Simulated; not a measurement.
A first try at an equation of state with a fit of W2C, space group P-3m1, using the DFT code, driven from Python.

The script, `eos.py`:
```python
"""Energy against volume for W2C, with a fit."""

import dft
import numpy as np
from pymatgen.analysis.eos import EOS

FUNCTIONAL = "lda"
OCCUPATIONS = "Fermi-Dirac"
KGRID = (11, 11, 6)

VECTORS = np.array([
    [3.07005, 0.0, 0.0],
    [-1.53502, 2.65874, 0.0],
    [0.0, 0.0, 4.67843],
])
SITES = [
    ("W", [1 / 3, 2 / 3, 0.74633]),
    ("W", [2 / 3, 1 / 3, 0.25367]),
    ("C", [0.0, 0.0, 0.0]),
]


def build(cell):
    crystal = dft.Crystal(lattice=dft.Lattice.of(cell))
    for symbol, position in SITES:
        crystal = crystal.atom(symbol, position)
    return crystal


def main() -> None:
    # scale the volume, keep shape and fractions
    volumes, energies, pressures = [], [], []
    for scale in np.linspace(0.92, 1.08, 7):
        cell = VECTORS * scale ** (1 / 3)
        calc = (
            build(cell).calculation()
            .functional(FUNCTIONAL)
            .occupations(OCCUPATIONS)
            .pseudopotentials("paw")
            .basis(30 * dft.bohr)
            .kpoints(*KGRID)
            .stress()  # GPa
        )
        data = calc.run().report
        volumes.append(abs(np.linalg.det(cell)) / len(SITES))
        energies.append(data["free_energy_ev"] / len(SITES))
        pressures.append(np.trace(data["stress_gpa"]) / 3)
        print(f"V = {volumes[-1]:8.4f} A^3/atom  F = {energies[-1]:.5f} eV/atom  P = {pressures[-1]:8.3f} GPa")

    for form in ["pourier_tarantola", "birch_murnaghan", "murnaghan"]:
        fit = EOS(eos_name=form).fit(volumes, energies)
        print(f"{form:18s} V0 {fit.v0:8.4f} A^3/atom  B0 {fit.b0_GPa:7.1f} GPa  B1 {fit.b1:5.2f}")


if __name__ == "__main__":
    main()
```

Running `python eos.py` prints:
```text
Traceback (most recent call last):
  File "eos.py", line 56, in <module>
    main()
    ~~~~^^
  File "eos.py", line 40, in main
    .basis(30 * dft.bohr)
     ~~~~~^^^^^^^^^^^^^^^^^^
  ...
dft.errors.InputError: .basis: cutoff is an energy (a number in eV, or e.g. 30 * az.Ry), got a length: Length(angstrom=15.87531632709)
```
(Library frames cut from the traceback.)

What is wrong, and how is it mended?

The fault: the cutoff is given as a length, not an energy. The change:

```diff
--- before
+++ after
@@ -8,2 +8,3 @@
 OCCUPATIONS = "Fermi-Dirac"
+CUTOFF = 450
 KGRID = (11, 11, 6)
@@ -39,3 +40,3 @@
             .pseudopotentials("paw")
-            .basis(30 * dft.bohr)
+            .basis(CUTOFF)  # cutoff of the orbital basis
             .kpoints(*KGRID)
```

The mended script runs so:

`python eos.py` gives:
```text
DeckWarning: crystal.lattice, of which some number shows no typed digit to judge by, misses the space group found at crystal.symmetry.tolerance 1.0e-5 by more than rounding, which is why this is a warning: the operation that it misses by the most changes a squared length by the fraction 3.76e-6, and from 1e-6 on that [...]
V =  11.7108 A^3/atom  F = -6834.24248 eV/atom  P =   14.987 GPa
V =  12.0503 A^3/atom  F = -6834.26154 eV/atom  P =    3.296 GPa
V =  12.3897 A^3/atom  F = -6834.25757 eV/atom  P =   -6.793 GPa
V =  12.7292 A^3/atom  F = -6834.23374 eV/atom  P =  -15.495 GPa
V =  13.0686 A^3/atom  F = -6834.19277 eV/atom  P =  -22.995 GPa
V =  13.4081 A^3/atom  F = -6834.13704 eV/atom  P =  -29.452 GPa
V =  13.7475 A^3/atom  F = -6834.06862 eV/atom  P =  -35.000 GPa
pourier_tarantola  V0  12.1562 A^3/atom  B0   370.7 GPa  B1  4.16
birch_murnaghan    V0  12.1556 A^3/atom  B0   371.3 GPa  B1  4.34
murnaghan          V0  12.1549 A^3/atom  B0   371.9 GPa  B1  4.54
```
(Warnings from the package without file and line, shortened, repeats left out.)

Caveats:
- Absolute energies stand on the zero of these potentials, so only differences at equal settings mean something.
- The run is spin-unpolarised.
- Shape and fractional positions are held along the curve, so the bulk modulus is an upper value where they are free to relax, by a factor of two or more in layered or hydrogen-bonded cells.
- The mesh is modest for a metal, so energies can be off by several to tens of meV an atom and pressures by half a GPa or more; differences at equal mesh fare better.
- Pressure is positive in compression.
- Spin-orbit coupling, which matters for elements this heavy, is left out.
- At these settings the cell as given stands under about -15 GPa, so it isn't at this functional's equilibrium volume.
- This cell is a computed structure, which may not be the phase found in nature.
- It ran for 34 s on 1 thread of Arm Neoverse V1 (shared host), peak memory 0.51 GiB.
